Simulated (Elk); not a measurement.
Momentum density of AlNi (Pm-3m)

```
CELL_PARAMETERS angstrom
2.88100 0.00000 0.00000
0.00000 2.88100 0.00000
0.00000 0.00000 2.88100
ATOMIC_POSITIONS crystal
Al 0.00000 0.00000 0.00000
Ni 0.50000 0.50000 0.50000
```

Conventional cell: a = 2.881 Å, b = 2.881 Å, c = 2.881 Å, α = 90.00°, β = 90.00°, γ = 90.00°. Around Al (atom 1) lie 8 Ni at 2.50 Å. Around Ni (atom 2) lie 8 Al at 2.50 Å.

Computed, not measured; unless marked otherwise by LDA, all-electron APW+lo in Elk 11.2.3 with local patches, scalar-relativistic. k mesh 10×10×10, Fermi-Dirac smearing of 0.027 eV, RKmax 7.5. Cell and positions are as listed in the database, not relaxed.

The momentum density of the 25 electrons in bands (cores left out) is summed up to 8 bohr⁻¹ and integrated over planes: J(p) = ∬ ρ(p) d²p⊥, in electrons a cell per bohr⁻¹, impulse approximation, no correlation correction.

(1) What are the directional profiles (Cartesian directions)?

(2) How many electrons have |p| along the first direction under 4 bohr⁻¹?

Results:

(1) 

```csv
p (bohr⁻¹),J[100],J[110],J[111]
0.00,6.874,6.936,7.079
0.25,6.744,6.803,6.797
0.50,6.184,6.142,6.039
0.75,5.007,4.948,5.023
1.00,4.072,4.038,4.030
1.25,3.536,3.512,3.476
1.50,2.986,3.032,3.060
1.75,2.625,2.619,2.664
2.00,2.207,2.294,2.253
2.25,1.981,1.949,1.914
2.50,1.665,1.602,1.617
2.75,1.352,1.359,1.364
3.00,1.091,1.128,1.138
3.25,0.899,0.895,0.916
3.50,0.763,0.743,0.728
3.75,0.606,0.613,0.593
4.00,0.495,0.484,0.487
```

(2) Twice the area under J[100] is 22.70 (the cutoff trims the planes, and the coarse grid in p adds an error of a per cent or so) of 25; the rest lies at higher momentum, in the tails that orthogonality to the cores and any tightly bound shells give, or beyond the cutoff.

Caveats: this read-out of Elk was held against a second program or published values on a few crystals only; momentum cutoff trims the tails of tight shells; anisotropy of a metal carries mesh noise.

Time and hardware: the Elk run behind this (2 atoms in its input, one SCF iteration) needed 35 s on one thread of Arm Neoverse V2. The command was `OMP_NUM_THREADS=1 elk`. The host was shared with other jobs.
